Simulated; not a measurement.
## Al₃Ni₂ (P-3m1) under several functionals

Plane-wave DFT with scalar-relativistic PAW potentials. The same structure was relaxed (cell and atoms, symmetry kept) in separate runs at each level. No spin polarisation.

How do the levels PBE, PBEsol, r2SCAN compare?

```tsv
level	cutoff (eV)	k mesh	V (Å³/atom)	a (Å)	c (Å)	B0 (GPa)
PBEsol	420	12×12×8	13.488	4.003	4.859	142
r2SCAN	500	12×12×8	13.518	4.007	4.862	145
PBE	420	12×12×8	13.886	4.043	4.905	132
```

The usual order of volumes, PBEsol < PBE, holds here (13.488, 13.886 Å³/atom). As a rule PBEsol, built on the gradient expansion of slowly varying densities, lies between LDA and PBE; PBE's stronger gradient term for exchange weakens bonds. r2SCAN lies 2.7 % under PBE in volume. B0 goes from 142.4 to 132.0 GPa as the volume grows by 3.0 %; on one curve with B' = 4.3 the volume alone, B ∝ V^(−B'), would give 125.7 GPa, and the rest of the difference is the functional's own stiffness.

Cost: 24 of the runs behind this (inputs of 5 atoms) needed 50 s to 3.8 min of wall time each (median 61 s), on one thread of various Arm Neoverse and Intel Xeon processors. The hosts were shared, and the program was a development build.
